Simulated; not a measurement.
The system is Pd.

```
CELL_PARAMETERS angstrom
2.78367 0.00000 0.00000
-1.39183 2.41072 0.00000
0.00000 0.00000 4.62889
ATOMIC_POSITIONS crystal
Pd 0.33333 0.66667 0.25000
Pd 0.66667 0.33333 0.75000
```

This isn't the form of Pd at room conditions, which is fcc.

Base run:

| Quantity | Value |
| --- | --- |
| Program | unnamed code |
| Functional | PBEsol |
| Potentials or basis | all-electron LAPW, non-relativistic |
| Cutoff | 260 eV |
| Density cutoff | 1040 eV |
| Basis error allowed | 0.001 eV/atom |
| k mesh | 11 × 11 × 6 |
| Occupations | fermi-dirac, width 0.05 eV |
| Spin | no spin polarisation |

Its results: pressure -1.4 GPa.

Q: After a change of settings the same cell gave: pressure -10.4 GPa. Which change was it?
A. functional from PBEsol to LDA; potentials or basis from all-electron LAPW, non-relativistic to all-electron LAPW, scalar-relativistic
B. functional from PBEsol to r2SCAN; potentials or basis from all-electron LAPW, non-relativistic to all-electron LAPW, scalar-relativistic
C. potentials or basis from all-electron LAPW, non-relativistic to all-electron PAW datasets made for the crystal

A: C.

Caveats: relativity is left out, which matters for the heavier elements (some runs).

Not every run made on this cell is shown here.

Wall time of the runs with 2 atoms in the input: LDA band structure, 48 s; PBEsol band structure (5 runs), 33 to 52 s each; r2SCAN band structure, 58 s. They ran on one thread of Arm Neoverse N1 or Intel Xeon at 2.5 GHz (Skylake/Cascade Lake). The times give a sense of scale, and aren't a controlled comparison. The hosts were shared, so the times are rough. The program was a development build.
